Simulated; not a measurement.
NiPt:

```xyz
2
Lattice="1.3536 0.7815 4.2296 -1.3536 0.7815 4.2296 0.0000 -1.5630 4.2296" Properties=species:S:1:pos:R:3 pbc="T T T"
Pt    0.0000    0.0000    6.3445
Ni    0.0000    0.0000    0.0000
```

The cell comes from a database or a generator and needn't be the stable form of this composition.

Base run:

| Property | Result |
| --- | --- |
| Program | unnamed code |
| Functional | PBE |
| Potentials or basis | built-in PAW |
| Cutoff | 420 eV (not typed: the program's choice for these potentials) |
| k mesh | 10 × 10 × 10 |
| Occupations | fermi-dirac, width 0.05 eV |
| Spin | collinear spin, ferromagnetic start |
| Starting moments | [0.0, 1.5] μB |
| Fixed moment | 1.5 μB |

Its results: pressure 4.3 GPa; site moments Pt +0.53; Ni +0.99 μB.

Q: The run is repeated on the same cell with these changes: fixed moment from 1.5 μB to 0.5 μB; moments at the start from [0.0, 1.5] to [0.0, 0.5]. What comes out?

A: Pressure 1.9 GPa; site moments Pt +0.04; Ni +0.50 μB.

Caveats: the total moment is fixed, so each spin has its own Fermi level; the thresholds are loose for stress.

Cost: of two timed runs behind this (PBE single point; inputs of 2 atoms), the shorter took 5.1 s of wall time and the longer 7.2 s, on 2 threads of Arm Neoverse V2. The hosts were shared, so the times are rough. The program was a development build.
